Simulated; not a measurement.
The elements of this relaxed crystal are hidden behind letters.

```
lattice vectors (Å)
   4.9934    0.0000    0.0000
   0.0000    4.9934    0.0000
   0.0000    0.0000    2.8808
fractional positions
X 0.0000 0.0000 0.5000
X 0.5000 0.5000 0.0000
Z 0.7135 0.2865 0.5000
Z 0.2865 0.7135 0.5000
Z 0.2135 0.2135 0.0000
Z 0.7865 0.7865 0.0000
```

These are results of DFT PBE, scalar-relativistic, plane waves, PAW, not measurements. Plane waves to 420 eV, an 8×8×14 mesh through Γ for the 6-atom cell and 0.10 eV Gaussian smearing; no spin polarisation.

| Quantity | Value |
| --- | --- |
| Space group | P4_2/mnm (No. 136) |
| Conventional cell | a = 4.993 Å, c = 2.881 Å |
| Volume per atom | 11.97 Å³ |
| Density | 9.85 g/cm³ |
| Energy over the elements | −2.56 eV/atom |
| Gap on the 8×8×14 mesh of the 6-atom cell | 0 eV (a metal) |

Energies are uncorrected and count from the elements' standard states at the same level.

Question: X is a d-block element of period 6 and Z is a p-block element of period 2. Which elements are they?

Answer: X = Ta, Z = O, so the formula is TaO2, here in the rutile type. Density times volume gives a mean mass of 9.85 × 11.97/1.6605 = 71.0 u per atom, and this set has 71.0 u. Around Ta lie 6 O at 2.02–2.08 Å and 2 Ta at 2.88 Å; O has 3 Ta at 2.02–2.08 Å. Other sets within the hints have nearly the same mass, so mass alone doesn't settle it; this one was computed.

These runs have no spin–orbit coupling, which can matter for Ta. A later test with randomly moved atoms came back to the same energy, though modes that don't fit the test's cell weren't probed.

Wall times with 6 atoms in the input, where recorded: PBE single point (3 runs), 2.9 to 12 s each; PBE cell relaxation, 78 s. They ran on one thread of Intel Xeon Platinum 8259CL (Skylake/Cascade Lake). Launch command: `dft run input.yaml --threads 1 --pin off --max-ram 2560MiB --backend cpu --events-out ev --progress --plain --runs-dir out`. This isn't a like-for-like benchmark. The hosts were shared, so the times are rough. The program was a development build.
